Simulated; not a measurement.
YTl: zone-centre modes under pressure

YTl, Pm-3m, a = 3.740 Å. The structure is a COD entry; whether it is the stable form wasn't checked. The program: PBEsol, PAW, 420 eV, Γ-centred 12×12×12 mesh on 2 atoms, Fermi-Dirac smearing 0.15 eV; no spin polarisation. Cell and atoms are relaxed at each pressure with the symmetry kept; optical modes at Γ by linear response, in cm⁻¹, the highest.

| P (GPa) | V (Å³/atom) | ω1 |
| --- | --- | --- |
| 0 | 26.164 | 104.8 |
| 5 | 24.423 | ? |
| 15 | 22.179 | 144.5 |

Task: Get the mode's Grüneisen parameter γ = −d ln ω/d ln V from the other rows and predict the missing frequency.

Result: ln(V/V0) = 0.0000, -0.0689, -0.1652; a line through ln(ω/ω0) of the 2 known rows gives ω1: γ = 1.944, predicted 119.8, computed 120.6. The miss is 0.6 %, or 5 % of the shift under pressure, so a constant γ serves at that level. In a metal these frequencies hang on the mesh and smearing.

Spin–orbit coupling is left out, which can shift energies with elements as heavy as these.

Cost: 3 timed runs behind this (PBEsol phonon) took 25 to 34 s of wall time each, on one thread of Arm Neoverse V2. The hosts were shared, so the times are rough. The program was a development build.
